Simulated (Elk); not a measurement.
CeO2 under changes of volume

One of the cells (13.175 Å³/atom); the others are scaled copies at fixed shape and fractional positions:

```
Ce O
1.0
     0.00000    2.70365    2.70365
     2.70365    0.00000    2.70365
     2.70365    2.70365    0.00000
Ce O
1 2
Direct
  0.00000 0.00000 0.00000
  0.75000 0.75000 0.75000
  0.25000 0.25000 0.25000
```

| Quantity | Value |
| --- | --- |
| Program | Elk 11.2.3 (patched build) |
| Functional | LDA |
| Potentials or basis | APW+lo converged |
| rgkmax | 10 |
| k mesh | 9 × 9 × 9 |
| Occupations | fermi-dirac, width 0.05 eV |
| Spin | collinear spin, ferromagnetic start |
| Seed fields in the spheres | [1.0, 0.0, 0.0] a.u. |

```tsv
volume (Å³/atom)	energy over the lowest point (meV/atom)	gap on the mesh (eV)
12.385	?	?
12.648	1.17	2.15
12.912	0.00	2.10
13.175	5.55	2.04
13.439	17.08	1.98
13.702	33.98	1.92
13.966	55.69	1.86
```

Problem. What does the run at 12.385 Å³/atom give?

Solution. Energy over the lowest point 9.81 meV/atom; gap on the mesh 2.21 eV.

Worked out: A Birch-Murnaghan fit of order 3 (a polynomial in V^(-2/3)) to the other rows has its minimum at 12.82 Å³/atom with B0 = V·E''(V) = 206 GPa and B' = 4.5. It gives 9.83 meV/atom at 12.385 Å³/atom, against the run's 9.81. A straight line through the other rows of the gap, of slope -2.95 eV per unit of ln V, extrapolates to 2.22 eV, against the run's 2.21.

Energies are extrapolated to zero smearing.

Caveats: no other magnetic states were tried; the magnetic or orbital state may not be the lowest; spin-orbit coupling is left out, which moves the levels of the heavy elements; an odd mesh through Γ misses points on the zone boundary, where band edges often lie; without U or exact exchange the f levels are misplaced, which can shift volumes; some core charge leaks from the spheres.

Cost: 7 timed runs behind this (LDA equation of state; inputs of 3 atoms) needed 3.9 to 4.7 min of wall time each (median 4.2 min), on 4 threads of Arm Neoverse V2. Launch command: `OMP_NUM_THREADS=4 elk`. The hosts were shared, so the times are rough.
